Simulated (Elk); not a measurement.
**TlI in Elk: the effect of functional**

The system is TlI.

```xyz
2
Lattice="4.1980 0.0000 0.0000 0.0000 4.1980 0.0000 0.0000 0.0000 4.1980" Properties=species:S:1:pos:R:3 pbc="T T T"
Tl    0.0000    0.0000    0.0000
I     2.0990    2.0990    2.0990
```

Alike in all runs:

* Program: Elk 11.2.3 (patched build)
* Task: band structure
* Potentials or basis: APW+lo
* rgkmax: 8
* k mesh: 6 × 6 × 6
* Occupations: fermi-dirac, width 0.05 eV
* Spin: no spin polarisation

```tsv
functional	gap on the mesh (eV)
PBEsol	1.51
LDA	1.47
TB-mBJ	?
```

What does the run with functional TB-mBJ give?

gap on the mesh 2.32 eV.

Caveats: spin-orbit coupling is left out, which as a rule narrows the gap of such compounds by several tenths of an eV; some core charge leaks from the spheres; this is a model potential without an energy functional, so only levels have meaning (some runs).

Wall times with 2 atoms in the input: PBEsol band structure, 15 s; LDA band structure, 15 s; TB-mBJ band structure, 2.5 min. They ran on 4 threads of Arm Neoverse N1. Launch command: `OMP_NUM_THREADS=4 elk`. This isn't a like-for-like benchmark. The hosts were shared with other jobs.
